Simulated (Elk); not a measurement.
**SrO under changes of volume**

One of the cells (16.901 Å³/atom); the others are scaled copies at fixed shape and fractional positions:

```
Sr O
1.0
     0.00000    2.56630    2.56630
     2.56630    0.00000    2.56630
     2.56630    2.56630    0.00000
Sr O
1 1
Cartesian
  2.5663 2.5663 2.5663
  0.0000 0.0000 0.0000
```

| Quantity | Value |
| --- | --- |
| Program | Elk 11.2.3 (patched build) |
| Functional | LDA |
| Potentials or basis | APW+lo converged |
| rgkmax | 10 |
| k mesh | 9 × 9 × 9 |
| Occupations | fermi-dirac, width 0.05 eV |
| Spin | no spin polarisation |

```csv
volume (Å³/atom),energy over the lowest point (meV/atom),gap on the mesh (eV)
15.887,2.45,3.16
16.225,0.00,3.18
16.563,2.14,3.20
16.901,8.37,3.21
17.239,?,?
17.577,31.38,3.23
17.915,47.43,3.24
```

Question: What does the run at 17.239 Å³/atom give?

Answer: Energy over the lowest point 18.27 meV/atom; gap on the mesh 3.22 eV.

Worked out: A Birch-Murnaghan fit of order 3 (a polynomial in V^(-2/3)) to the other rows has its minimum at 16.23 Å³/atom with B0 = V·E''(V) = 104 GPa and B' = 4.5. It gives 18.25 meV/atom at 17.239 Å³/atom, against the run's 18.27. A straight line through the other rows of the gap, of slope 0.642 eV per unit of ln V, gives 3.22 eV, against the run's 3.22.

Energies are extrapolated to zero smearing.

Caveats: an odd mesh through Γ misses points on the zone boundary, where band edges often lie. Spin-orbit coupling on Sr is left out.

Cost: 7 timed runs behind this (LDA equation of state; inputs of 2 atoms) took 31 to 35 s of wall time each (median 33 s), on 4 threads of Arm Neoverse N1. Launch command: `OMP_NUM_THREADS=4 elk`. The hosts were shared with other jobs, which can slow a run.
